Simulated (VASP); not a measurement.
AlP: Born charges and dielectric tensor with PBE

**The experiment to reproduce.**

A printed reference work, data compilation reports, for a bulk crystal of AlP at 4.2 K: band gap 2.505 eV (indirect).

From a printed reference work, textbook, for a bulk crystal of AlP: high-frequency dielectric constant 7.56.

The system is AlP.

```
P Al
1.0
     0.00000    2.72550    2.72550
     2.72550    0.00000    2.72550
     2.72550    2.72550    0.00000
P Al
1 1
Direct
  0.75000 0.75000 0.75000
  0.00000 0.00000 0.00000
```

```yaml
Program: VASP 6.6.1
Task: Born charges and dielectric tensor
Functional: PBE
Potentials_or_basis: VASP PAW PBE potentials, release 64 (P, Al)
Cutoff: 520 eV
k_mesh: 8 × 8 × 8
Occupations: gaussian, width 0.02 eV
Spin: no spin polarisation
Further_INCAR_settings: ALGO = Fast; EDIFF = 1e-08; IBRION = 8
```

```json
{
  "Band gap on the k mesh": "1.57 eV, indirect (least direct gap 3.35 eV)",
  "Electronic dielectric tensor (diagonal)": "8.30",
  "Born charges (mean of the diagonal)": "P -2.24; Al +2.24 e",
  "Highest phonon frequency at Γ, LO-TO splitting left out": "442 cm⁻¹"
}
```

Levels at points of the mesh, in eV from the valence-band top:
```tsv
k point	band 1	band 2	band 3	band 4	band 5	band 6	band 7	band 8
(0.00, 0.00, 0.00)	-11.53	0.00	0.00	0.00	3.35	4.57	4.57	4.57
(0.50, 0.00, 0.00)	-9.84	-5.55	-0.77	-0.77	2.83	4.82	4.82	8.29
(0.50, 0.50, 0.00)	-9.17	-5.32	-2.11	-2.11	1.57	2.47	11.12	11.12
```

Phonon frequencies in cm⁻¹ (negative: imaginary):
```
              q point        frequencies
(0.000, 0.000, 0.000)  0 0 0 442 442 442
```

Electronic dielectric tensor:
```
8.30 0.00 0.00
0.00 8.30 0.00
0.00 0.00 8.30
```

Born effective charge tensors (e):
atom 1, P
```
-2.24  0.00  0.00
 0.00 -2.24  0.00
 0.00  0.00 -2.24
```
atom 2, Al
```
2.24 0.00 0.00
0.00 2.24 0.00
0.00 0.00 2.24
```

Run time: 2.4 min on 1 thread of Intel(R) Xeon(R) Platinum 8559C (Emerald Rapids), on a shared host, peak memory 0.23 GiB.

A measured gap of AlP is 2.505 eV (indirect; 4.2 K; a printed reference work, data compilation); the calculated 1.57 eV misses it by -0.94 eV. The value is that of PBE on a finite k mesh, which can miss the band edges, without temperature or zero-point motion. Semilocal functionals fall short of measured gaps as a rule. Measured high-frequency dielectric constant of AlP: 7.56 (a printed reference work, textbook). This calculation gives 8.30 (+9.8 %).
